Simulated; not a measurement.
**PtSeS under changes of volume**

One of the cells (21.242 Å³/atom); the others are scaled copies at fixed shape and fractional positions:

```xyz
3
Lattice="3.6825 0.0000 0.0000 -1.8412 3.1891 0.0000 0.0000 0.0000 5.4264" Properties=species:S:1:pos:R:3 pbc="T T T"
Pt    0.0000    2.1261    0.0438
Se    0.0000    0.0000    4.1331
S     1.8412    1.0630    1.2495
```

The cell comes from a database or a generator and needn't be the stable form of this composition.

| Quantity | Value |
| --- | --- |
| Program | unnamed code |
| Functional | PBEsol |
| Potentials or basis | all-electron LAPW, scalar-relativistic |
| Cutoff | 288 eV (chosen from the basis error) |
| Basis error allowed | 0.002 eV/atom |
| k mesh | 8 × 8 × 5 |
| Occupations | fermi-dirac, width 0.05 eV |
| Spin | no spin polarisation |

| volume (Å³/atom) | energy over the lowest point (meV/atom) | pressure (GPa) | gap on the mesh (eV) | largest force (eV/Å) |
| --- | --- | --- | --- | --- |
| 19.968 | ? | ? | ? | ? |
| 20.393 | 0.00 | -0.3 | 0.55 | 0.039 |
| 20.817 | 4.19 | -2.8 | 0.52 | 0.247 |
| 21.242 | 14.64 | -5.0 | 0.50 | 0.504 |
| 21.667 | 30.61 | -7.0 | 0.47 | 0.740 |
| 22.092 | 51.46 | -8.7 | 0.45 | 0.955 |
| 22.517 | 76.62 | -10.2 | 0.43 | 1.151 |

What does the run at 19.968 Å³/atom give?

Energy over the lowest point 2.87 meV/atom; pressure 2.5 GPa; gap on the mesh 0.58 eV; largest force 0.345 eV/Å.

Worked out: A Birch-Murnaghan fit of order 3 (a polynomial in V^(-2/3)) to the other rows has its minimum at 20.34 Å³/atom, just outside them, with B0 = V·E''(V) = 129 GPa and B' = 4.9 at fixed shape and positions, which overstates the stiffness. It gives 2.86 meV/atom at 19.968 Å³/atom, against the run's 2.87, and -dE/dV = 2.5 GPa, against 2.5. A straight line through the other rows of the gap, of slope -1.21 eV per unit of ln V, extrapolates to 0.57 eV, against the run's 0.58.

Energies are extrapolated to zero smearing.

Caveats: spin-orbit coupling is left out, which moves the levels of the heavy elements; an odd mesh through Γ misses points on the zone boundary, where band edges often lie; this functional lacks dispersion, which binds the layers, so the pressure and a relaxed spacing across them are unreliable (some runs); forces of over 1 eV/Å show positions far from the minimum, so gaps and moduli don't describe the material at rest (some runs).

Run times: 7 timed runs behind this (PBEsol single point; inputs of 3 atoms) needed 31 to 50 s of wall time each (median 44 s), on 2 threads of AMD EPYC 7R43 (Zen 3). Launch command: `dft run input.yaml --threads 2 --pin off --max-ram 6144MiB --backend cpu --events-out ev --progress --plain --runs-dir out`. The hosts were shared with other jobs. The program was a development build.
